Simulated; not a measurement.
HfS₃: a faulty run and its cure

Someone meant to compute HfS₃ with PBE, plane waves and PAW and wrote this input.

```yaml
crystal:
  lattice:
    - [5.1340115123, 0.0, 0.0]
    - [0.0, 3.59888445, 0.0]
    - [-1.205881944, 0.0, 9.0894540011]
  atoms:
    - { symbol: Hf, position: [0.338402291, 0.767162697, 0.6492270927] }
    - { symbol: Hf, position: [0.7247946739, 0.2889431292, 0.359210056] }
    - { symbol: S, position: [0.8589919287, 0.7981092603, 0.1679977031] }
    - { symbol: S, position: [0.144539187, 0.2248896998, 0.8099881407] }
    - { symbol: S, position: [0.2494035314, 0.2062959333, 0.4356903136] }
    - { symbol: S, position: [0.7789784713, 0.7244864102, 0.5410136064] }
    - { symbol: S, position: [0.5296427074, 0.2759720491, 0.8147244214] }
    - { symbol: S, position: [0.4512775546, 0.7514213566, 0.1943127469] }
basis:
  ecutwfc: 420
kpoints:
  mp_grid: { grid: [4, 6, 2] }
hamiltonian:
  xc: pbe
scf:
  occupations: { method: gaussian, width: 0.02 }
output:
  forces: true
  stress: true
  eigenvalues: true
relax:
  adjacent_minimum: "off"
  f_tol: 0.005
  max_steps: 3
  cell: { stress_tol: 0.05 }
```

Command:

```bash
dft run input.yaml --threads 2 --pin off --max-ram 5120MiB --backend cpu --events-out ev --progress --plain --runs-dir out
```

Output, shortened (HF is the Harris–Foulkes energy, dr2 the density residual in eV):

```text
Bands: 53, of which v1, the nominal top of the filled ones, is band 44 counted from 1 (43 counted from 0)
Symmetry: 1 space group operations
Space group: P1 (ITA 1), of the structure as read, at distance tolerance 5.5e-5 Å
k-points: 28 of 48 (time reversal used)
Initial density: superposition of atomic densities, corrected by the library's trained network
SCF iter   1: HF=-36863.446084 eV  Δρ=4.26e-3  dr2=7.19e-2
SCF iter   2: HF=-36863.434572 eV  Δρ=2.18e-3  dr2=1.17e-2
SCF iter   3: HF=-36863.435235 eV  Δρ=6.95e-4  dr2=1.22e-3
SCF iter   4: HF=-36863.435522 eV  Δρ=2.62e-4  dr2=1.78e-4
   ...
SCF 1 converged in 8 iterations: F = -36863.435812 eV  dr2 = 9.71e-8
relax step   1: F+E_penalty+E_count = -36863.43581209 eV  Δ(F+E_penalty+E_count) = +0.000e0 eV  max|allowed force component| = 3.522e0 eV/Å  Δτ_max = 0.0000 Å  P = +6.244 GPa  Ω = 167.943 Å³  (8 SCF iters, dr2 threshold 1.00e-7 eV, accepted)
Crystal: 8 atoms, lattice volume = 172.887 Å³
Basis set: ecut = 420 eV, 3375 PW (Γ), exchange–correlation on 72×50×128 points (8 copies of the dense FFT grid, shifted against one another)
Initial density: handed on by an earlier stage of this run
SCF 2 converged in 8 iterations: F = -36864.476568 eV  dr2 = 2.78e-7
relax step   2: F+E_penalty+E_count = -36864.47656758 eV  Δ(F+E_penalty+E_count) = -1.041e0 eV  max|allowed force component| = 6.916e-1 eV/Å  Δτ_max = 0.1949 Å  P = +0.441 GPa  Ω = 172.887 Å³  energy of the carried Pulay correction = -6.544e-4 eV  (8 SCF iters, dr2 threshold 8.00e-7 eV, accepted)
Crystal: 8 atoms, lattice volume = 177.810 Å³
Basis set: ecut = 420 eV, 3445 PW (Γ), exchange–correlation on 72×50×128 points (8 copies of the dense FFT grid, shifted against one another)
SCF iter  10: HF=-36864.548378 eV  Δρ=1.18e-6  dr2=3.92e-9
SCF iter  11: HF=-36864.548378 eV  Δρ=4.92e-7  dr2=8.61e-10
SCF iter  12: F=-36864.548378 eV  HF=-36864.548378 eV  Δρ=1.63e-7  dr2=6.83e-11
SCF 3 converged in 12 iterations: F = -36864.548378 eV  dr2 = 6.83e-11
relax step   3: F+E_penalty+E_count = -36864.54837813 eV  Δ(F+E_penalty+E_count) = -7.181e-2 eV  max|allowed force component| = 4.985e-1 eV/Å  Δτ_max = 0.1185 Å  P = +0.186 GPa  Ω = 177.810 Å³  energy of the carried Pulay correction = -1.288e-3 eV  (12 SCF iters, accepted)
Step failed. What follows is not a result of the run: it is the report of the last solve that finished, which converged after 12 SCF iterations.
Free energy (F): -36864.548378 eV
E sigma→0 (E₀):  -36864.548378 eV
Fermi energy:    8.526853 eV
--- Forces (eV/Å), atoms counted from 1 ---
  atom   1  Hf    -0.04608008    -0.15466758     0.43176061
  atom   2  Hf     0.11882164    -0.47194302     0.06647006
  atom   3  S     -0.13034472    -0.05656569     0.16929636
  atom   4  S     -0.19954581     0.11112725     0.01650963
  atom   5  S     -0.03145352     0.08340140    -0.49850051
  atom   6  S     -0.02455776     0.33152649    -0.04371632
  atom   7  S      0.20355181     0.00585420    -0.05144389
  atom   8  S      0.10961138     0.15126773    -0.09037333
--- Stress (GPa, compression-positive) ---
       -0.072224      -0.173940      -0.021852
       -0.173940      -0.019047       0.561437
       -0.021852       0.561437       0.587834
  P = ⅓ Tr σ = 0.1655 GPa (1.655 kbar)
```

**Question.** Which fault does the input hold?
A. A relaxation cut at too few steps
B. A cutoff meant in rydberg typed as eV
C. Cartesian positions typed as fractional ones
D. A smearing wider than the gap allows
E. Too few SCF iterations allowed

**Answer.** A. Forces or stress still stood over their tolerances at the last step allowed. The cure is more steps.

The change to the input:

```diff
 relax:
-  max_steps: 3
+  max_steps: 100
```

With the mended input the run converges and gives a pressure of 0.01 GPa, a largest force of 0.004 eV/Å, a gap on the mesh of 1.12 eV.

Time of the mended run: 3.2 min on 2 threads of Intel(R) Xeon(R) Processor @ 2.70GHz, with other jobs on the host, peak memory 0.57 GiB.